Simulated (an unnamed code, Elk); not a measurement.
# CdAu by two all-electron programs

```
Cd Au
1.0
     3.34000    0.00000    0.00000
     0.00000    3.34000    0.00000
     0.00000    0.00000    3.34000
Cd Au
1 1
Direct
  0.50000 0.50000 0.50000
  0.00000 0.00000 0.00000
```

Atom numbers follow the list: Cd1, Au2.

The structure is an experimental refinement, used without relaxation. It was measured hot, at 673 K.

Spin–orbit coupling is left out, though it moves levels of the heavy atoms by tenths of an eV or more.

Methods: DFT, PBE, all-electron LAPW, scalar-relativistic (unnamed code); DFT, PBE, all-electron APW+lo, Dirac cores, scalar-relativistic bands (Elk 11.2.3 with local patches).

For LAPW: a Γ-centred 10×10×10 k mesh, Fermi–Dirac smearing of 0.03 eV, basis error target 0.5 meV/atom, no spin polarisation. Elk uses a Γ-centred 9×9×9 k mesh, Fermi–Dirac smearing of 0.0272 eV, R·Kmax = 8 on the mean sphere radius, lmax = 10.

Levels are in eV from the Fermi level of each run, named by the unnamed code's filling and matched by band index.

```tsv
quantity	unnamed code	Elk	difference
third level below zero at R (0.500, 0.500, 0.500)	-5.698	-5.755	-0.057
highest filled level at R (0.500, 0.500, 0.500)	-3.216	-3.264	-0.048
lowest empty level at R (0.500, 0.500, 0.500)	1.886	1.826	-0.060
third empty level at R (0.500, 0.500, 0.500)	3.914	3.849	-0.065
third level below zero at X (0.000, 0.500, 0.000)	-4.593	-4.640	-0.047
highest filled level at X (0.000, 0.500, 0.000)	-2.636	-2.686	-0.050
third level below zero at Γ (0.000, 0.000, 0.000)	-3.646	-3.693	-0.047
lowest empty level at Γ (0.000, 0.000, 0.000)	4.780	4.719	-0.061
```

Q: How closely do the listed levels (all under 8 eV) agree, and where least?

A: On average within 54 meV; the largest difference is 65 meV, for the third empty level at R (0.500, 0.500, 0.500). Mesh, smearing or basis can differ between the runs, so the differences give a measure of numerical error and don't rank the programs.

Wall-clock times with 2 atoms in the input: unnamed code, 8.8 s on one thread (processor not recorded). The unnamed code was a development build.
